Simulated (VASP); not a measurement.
The system is SrHI.

```
I Sr H
1.0
     4.37100    0.00000    0.00000
     0.00000    4.37100    0.00000
     0.00000    0.00000    8.45000
I Sr H
2 2 2
Cartesian
  2.1855 0.0000 2.5350
  0.0000 2.1855 5.9150
  2.1855 0.0000 6.7600
  0.0000 2.1855 1.6900
  2.1855 2.1855 0.0000
  0.0000 0.0000 0.0000
```

Base run:

```yaml
Program: VASP 6.6.1
Functional: r2SCAN
Potentials_or_basis: VASP PAW PBE potentials, release 64 (I, Sr_sv, H)
Cutoff: 520 eV
k_mesh: 6 × 6 × 4
Occupations: gaussian, width 0.02 eV
Spin: no spin polarisation
```

Its results: band gap on the k mesh 2.63 eV, direct.

**Question.** After a change of settings the same cell gave: band gap on the k mesh 3.02 eV, direct. Which change was it?
A. functional from r2SCAN to LDA; potentials or basis from VASP PAW PBE potentials, release 64 (I, Sr_sv, H) to VASP PAW LDA potentials, release 64 (I, Sr_sv, H)
B. functional from r2SCAN to TB-mBJ
C. functional from r2SCAN to PBEsol

**Answer.** B.

Caveats: spin-orbit coupling is left out, which moves the levels of the heavy elements.

Wall times with 6 atoms in the input: PBEsol band structure, 69 s; LDA band structure, 72 s; TB-mBJ band structure, 2.9 min; r2SCAN band structure, 4 min. They ran on 2 MPI ranks of Intel Xeon 6975P-C (Granite Rapids). Each time covers all that its run computed. The hosts were shared with other jobs, which can slow a run.
